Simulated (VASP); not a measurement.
# BeTe: convergence, relaxation of the atoms

BeTe, P1 (no. 1), 8 atoms in the cell. RPBE, relaxation of the atoms; PAW potentials Te, Be (PBE set). VASP 6.6.1.

Wanted: energy within 1 meV/atom; two shortest distances of each atom within 0.01 Å.

POSCAR:
```
BeTe
1.0
    5.5400000000      0.0000000000      0.0000000000
    0.0000000000      5.5400000000      0.0000000000
    0.0000000000      0.0000000000      5.5400000000
Te Be
4 4
Direct
    0.7580670000      0.7551940000      0.7511180000
    0.2374480000      0.2562410000      0.7525680000
    0.2470300000      0.7521870000      0.2515450000
    0.7574230000      0.2452750000      0.2538230000
   -0.0054650000     -0.0071180000     -0.0090440000
    0.5112340000      0.4954160000     -0.0066720000
    0.4939660000     -0.0082970000      0.4970870000
    0.0002980000      0.5111020000      0.5095750000
```

The series start from Force threshold EDIFFG (eV/Å): -0.02; Electronic threshold EDIFF (eV): 1e-6; Relaxation method: conjugate gradient, POTIM 0.5; Mixing and least electronic steps: default. Each series keeps the choices made before it, and each single choice may use up half of a tolerance.

## Force threshold EDIFFG (eV/Å)

| Force threshold EDIFFG (eV/Å) | Energy less reference (meV/atom) | Two shortest distances of each atom, largest deviation (Å) | SCF iterations | Time (s) |
|---|---|---|---|---|
| -0.1 | 0.8 | 0.005 | 35 | 7.4 |
| -0.05 | 0.0 | 0.001 | 60 | 13 |
| -0.02 | 0.0 | 0.001 | 60 | 14 |
| -0.01 | 0.0 | 0.000 | 63 | 14 |
| -0.003 (reference) | 0.0 | 0.000 | 63 | 14 |

Chosen: -0.05, the loosest value from which every tighter one stays within half of the tolerance.

The chosen run and the next tighter one took the same steps, so the threshold itself isn't tested here.

## Electronic threshold EDIFF (eV)

| Electronic threshold EDIFF (eV) | Energy less reference (meV/atom) | Two shortest distances of each atom, largest deviation (Å) | SCF iterations | Time (s) |
|---|---|---|---|---|
| 0.001 | 0.0 | 0.001 | 29 | 8.2 |
| 0.0001 | 0.0 | 0.001 | 35 | 9.9 |
| 1e-5 | 0.0 | 0.000 | 45 | 12 |
| 1e-6 | 0.0 | 0.000 | 60 | 13 |
| 1e-7 (reference) | 0.0 | 0.000 | 71 | 17 |

Chosen: 0.001.

## Relaxation method

| Relaxation method | Energy less reference (meV/atom) | Two shortest distances of each atom, largest deviation (Å) | SCF iterations | Time (s) |
|---|---|---|---|---|
| conjugate gradient, POTIM 0.5 | 0.0 | 0.000 | 29 | 8.2 |
| conjugate gradient, POTIM 0.2 | 0.0 | 0.001 | 35 | 12 |
| conjugate gradient, POTIM 1.0 | 0.0 | 0.001 | 28 | 7.9 |
| quasi-Newton, POTIM 0.5 | 0.1 | 0.001 | 22 | 6.1 |
| quasi-Newton, POTIM 0.3, 10 steps kept | 0.0 | 0.001 | 24 | 8.1 |
| quasi-Newton, POTIM 0.5, at least 5 electronic steps | 0.1 | 0.001 | 35 | 9.0 |
| damped dynamics, POTIM 0.2, SMASS 0.4 | 0.0 | 0.002 | 44 | 13 |
| damped dynamics, POTIM 0.4, SMASS 0.8 | 0.0 | 0.002 | 28 | 7.9 |
| velocity quench, POTIM 0.1 | 0.1 | 0.002 | 27 | 8.4 |

Chosen: quasi-Newton, POTIM 0.5; it saves 2.1 s of 8.2.

## Mixing and least electronic steps

| Mixing and least electronic steps | Energy less reference (meV/atom) | Two shortest distances of each atom, largest deviation (Å) | SCF iterations | Time (s) |
|---|---|---|---|---|
| default | 0.0 | 0.000 | 22 | 6.1 |
| MAXMIX 40 | 0.0 | 0.000 | 22 | 6.5 |
| NELMIN 4 | 0.0 | 0.000 | 30 | 7.2 |
| NELMIN 4, MAXMIX 40 | 0.0 | 0.000 | 30 | 7.9 |
| ALGO Fast | 0.0 | 0.001 | 24 | 6.2 |

Chosen: default; no other choice that stays within half of the tolerance saves 30 % of the time.

## All choices together

| Input | Energy less reference (meV/atom) | Two shortest distances of each atom, largest deviation (Å) | Time (s) |
|---|---|---|---|
| program defaults (naive) | 0.0 | 0.001 | 9.8 |
| chosen settings | 0.1 | 0.003 | 6.1 |
| reference settings throughout | 0.0 | 0.000 | 16 |

The tolerance is met.

## The input

INCAR:
```
  PREC = Normal
  ENCUT = 300
  EDIFF = 0.001
  ISMEAR = 0
  SIGMA = 0.05
  LREAL = False
  LASPH = True
  NELM = 100
  ALGO = Normal
  LWAVE = False
  LCHARG = False
  GGA = RP
  IBRION = 1
  NSW = 150
  ISIF = 2
  EDIFFG = -0.05
  POTIM = 0.5
  KPAR = 4
```

KPOINTS:
```
k-points
0
Gamma
  3 3 3
```

Commands:
```
cat potpaw_PBE.64/Te/POTCAR potpaw_PBE.64/Be/POTCAR > POTCAR
mpirun -np 4 vasp_std > vasp.out
```

The naive input happens to agree within the tolerance here, in 9.8 s.

Limits: the start was distorted on purpose (atoms moved at random), so the space group given is the start's and not the crystal's.

The chosen input took VASP 6.6.1 6.1 s on 4 cores (Intel Xeon 6975P-C (Granite Rapids)), a shared host.

## An input that fails: ionic step far too long

VASP's message: internal error in: us.F  at line: 1398 internal ERROR SETYLM_AUG: -46 34 1538 2 -47 33 33 If you are not a developer, you should not encounter this problem. Please submit a bug report.

Changes against the starting input:
```
- NELM = 100
- IBRION = 2
- NSW = 150
- POTIM = 0.5
+ NELM = 60
+ IBRION = 3
+ NSW = 30
+ POTIM = 5.0
+ SMASS = 0.4
```
